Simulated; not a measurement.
# YB6 (Pm-3m): equation of state

The task here is to estimate one member of a computed series from the others.

The COD entry's cell or inner coordinates are ideal or old and differ from later refinements, so a difference from it is no clean test against experiment.

Method: DFT r²SCAN, scalar-relativistic, plane waves, PAW.

### The structure to begin with

The structure is cubic, space group Pm-3m (No. 221). The conventional cell has a = 4.089 Å, b = 4.089 Å, c = 4.089 Å, α = 90.00°, β = 90.00°, γ = 90.00°. Around Y (site symmetry m-3m) lie 24 B at 3.00 Å. B (site symmetry 4mm) has 5 B at 1.63 to 1.74 Å as nearest neighbours.

As a file:

```cif
data_structure
_symmetry_space_group_name_H-M 'P 1'
_symmetry_Int_Tables_number 1
_cell_length_a 4.0890
_cell_length_b 4.0890
_cell_length_c 4.0890
_cell_angle_alpha 90.000
_cell_angle_beta 90.000
_cell_angle_gamma 90.000
_cell_volume 68.37
loop_
_atom_site_label
_atom_site_type_symbol
_atom_site_fract_x
_atom_site_fract_y
_atom_site_fract_z
_atom_site_occupancy
Y1 Y 0.00000 0.00000 0.00000 1
B1 B 0.19896 0.50000 0.50000 1
B2 B 0.50000 0.19896 0.50000 1
B3 B 0.80104 0.50000 0.50000 1
B4 B 0.50000 0.80104 0.50000 1
B5 B 0.50000 0.50000 0.19896 1
B6 B 0.50000 0.50000 0.80104 1
```

An earlier run at r²SCAN left this cell at 9.766 Å³/atom and 0.00 GPa (8×8×8 mesh).

Volume factors to run: 0.980, 1.020, 0.960, 1.040.

The first run:

Contents of input.yaml:

```yaml
crystal:
  lattice:
    - [4.0615114999, 0.0, 0.0]
    - [0.0, 4.0615114999, 0.0]
    - [0.0, 0.0, 4.0615114999]
  atoms:
    - { symbol: "Y", position: [0.0, 0.0, 0.0] }
    - { symbol: B, position: [0.1989587489, 0.5, 0.5] }
    - { symbol: B, position: [0.5, 0.1989587489, 0.5] }
    - { symbol: B, position: [0.8010412511, 0.5, 0.5] }
    - { symbol: B, position: [0.5, 0.8010412511, 0.5] }
    - { symbol: B, position: [0.5, 0.5, 0.1989587489] }
    - { symbol: B, position: [0.5, 0.5, 0.8010412511] }
basis:
  ecutwfc: 500
  ecutrho_ratio: 4
kpoints:
  mp_grid: { grid: [8, 8, 8] }
hamiltonian:
  xc: r2scan
scf:
  occupations: { method: gaussian, width: 0.05 }
output:
  forces: true
  stress: true
  eigenvalues: true
relax:
  f_tol: 0.01
  max_steps: 40
```

Launch:

```sh
dft run input.yaml --threads 4 --pin off --max-ram 10240MiB --backend cpu --events-out ev --progress --plain --runs-dir out
```

Steps of the session up to this table: Scaling the volume by 0.980; Volume × 1.020; At 0.960 of the relaxed volume; Volume × 1.040.

One table of the session follows, with a row left open; its other results are not shown here.

It belongs to the step «Energy and pressure against volume». 

```
volume (Å³/atom)  energy (meV/atom)  pressure (GPa)
           9.376               9.30            7.87
           9.571                  ?               ?
           9.766               0.00            0.00
           9.962               2.12           -3.42
          10.157               8.22           -6.54
```

Q: Estimate the row for volume (Å³/atom) = 9.571 from the others.

Worked estimate for «energy (meV/atom)». A straight line through the neighbours (9.376, 9.30) and (9.766, 0.00) gives 9.30 + (0.00 − 9.30) × (9.571 − 9.376) / (9.766 − 9.376) = 4.65; a parabola fitted to 3 rows on both sides gives 2.40.

As computed: energy (meV/atom): 2.26; pressure (GPa): 3.75. In «energy (meV/atom)» the line misses by +2.39 and the parabola by +0.14.

Caveats from the session: Warnings in the runs' records: stress scf threshold loose.

Wall time of the runs with 7 atoms in the input, where recorded: r2SCAN relaxation (4 runs), 5.9 to 7 s each; r2SCAN single point, 19 s. They ran on 4 threads of Arm Neoverse V1. Each time covers all that its run computed. The hosts were shared, so the times are rough. The program was a development build.
